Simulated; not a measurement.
**O interstitial in ZnS**

Method: DFT PBE, scalar-relativistic, plane waves, PAW. Settings: 420 eV cutoff, 2×2×2 k-mesh, Gaussian smearing of 0.01 eV, no spin polarisation.

Host crystal, relaxed:

```xyz
8
Lattice="1.9237 1.1106 12.5932 -1.9237 1.1106 12.5932 0.0000 -2.2212 12.5932" Properties=species:S:1:pos:R:3 pbc="T T T"
Zn    0.0000    0.0000   22.0393
Zn    0.0000    0.0000   37.7759
Zn    0.0000    0.0000   15.7376
Zn    0.0000    0.0000    6.2976
S     0.0000    0.0000   13.3765
S     0.0000    0.0000    3.9360
S     0.0000    0.0000   19.6816
S     0.0000    0.0000   35.4187
```

Supercell of 32 atoms, rows in host cell vectors: 2 0 -2; 0 2 -2; 1 1 -1. Atoms relax at the host's cell from a start displaced at random by 0.06 Å near the defect, so other minima may exist. The cell is small, so energies carry finite-size errors of tenths of an eV. The host's Kohn–Sham gap is 2.04 eV. Atoms are taken from and returned to the elements' standard states.

Defect: O interstitial set at (0.692, 0.731, 0.731) of the host cell. In charge 0 some atom moved by up to 2.0 Å, so the relaxed defect can differ in kind from the start. Before relaxation its nearest neighbours are 2 S at 2.47 Å, 2 Zn at 2.49 Å, 1 S at 2.58 Å, 1 Zn at 2.60 Å, 1 Zn at 2.89 Å, 1 S at 2.92 Å.

| charge | E_f at the valence band top (eV) | moment (μB) | largest move (Å) | atoms near the site |
| --- | --- | --- | --- | --- |
| 0 | 0.28 | 0.00 | 1.96 | 1 S at 1.63 Å, 1 Zn at 1.92 Å, 1 Zn at 2.46 Å, 1 S at 2.86 Å |

Timing: 5 of the runs behind this (inputs of 2 to 33 atoms) needed 5.6 s to 3.3 min of wall time each (median 25 s), on 1 to 10 threads of various Intel Xeon processors (where recorded). Among them: PBE single point (32 atoms), 5.6 s on 4 threads; PBE relaxation (33 atoms), 3.3 min on 4 threads. This isn't a like-for-like benchmark. Some machines were shared with other jobs. The program was a development build.
